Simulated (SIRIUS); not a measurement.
**BaO under changes of volume**

One of the cells (21.213 Å³/atom); the others are scaled copies at fixed shape and fractional positions:

```xyz
2
Lattice="0.0000 2.7682 2.7682 2.7682 0.0000 2.7682 2.7682 2.7682 0.0000" Properties=species:S:1:pos:R:3 pbc="T T T"
Ba    0.0000    0.0000    0.0000
O     2.7682    2.7682    2.7682
```

| Property | Result |
| --- | --- |
| Program | SIRIUS 7.10.0 |
| Functional | PBEsol |
| Potentials or basis | PseudoDojo 0.4.1 PBEsol standard (scalar relativistic) |
| Cutoff | 1152 eV |
| Density cutoff | 4606 eV |
| k mesh | 8 × 8 × 8 |
| Occupations | fermi-dirac, width 0.05 eV |
| Spin | no spin polarisation |

```tsv
volume (Å³/atom)	energy over the lowest point (meV/atom)	pressure (GPa)	gap on the mesh (eV)
19.549	22.42	6.0	1.57
19.965	9.65	3.9	1.67
20.381	?	?	?
21.213	0.00	-1.1	1.90
21.629	4.70	-2.5	1.97
22.045	12.67	-3.7	2.03
```

Problem. What does the run at 20.381 Å³/atom give?

Solution. Energy over the lowest point 2.02 meV/atom; pressure 2.0 GPa; gap on the mesh 1.75 eV.

Worked out: A Birch-Murnaghan fit of order 3 (a polynomial in V^(-2/3)) to the other rows has its minimum at 20.89 Å³/atom with B0 = V·E''(V) = 77 GPa and B' = 4.7. It gives 2.01 meV/atom at 20.381 Å³/atom, against the run's 2.02, and -dE/dV = 2.0 GPa, against 2.0. A straight line through the other rows of the gap, of slope 3.82 eV per unit of ln V, gives 1.74 eV, against the run's 1.75.

Energies are extrapolated to zero smearing.

Caveats: this release of the barium file is off; spin-orbit coupling is left out, which moves the levels of the heavy elements.

A mesh can miss the band edges.

Run times: 6 timed runs behind this (PBEsol single point; inputs of 2 atoms) took 43 to 45 s of wall time each (median 43 s), on one thread of Arm Neoverse V1. The hosts were shared with other jobs, which can slow a run.
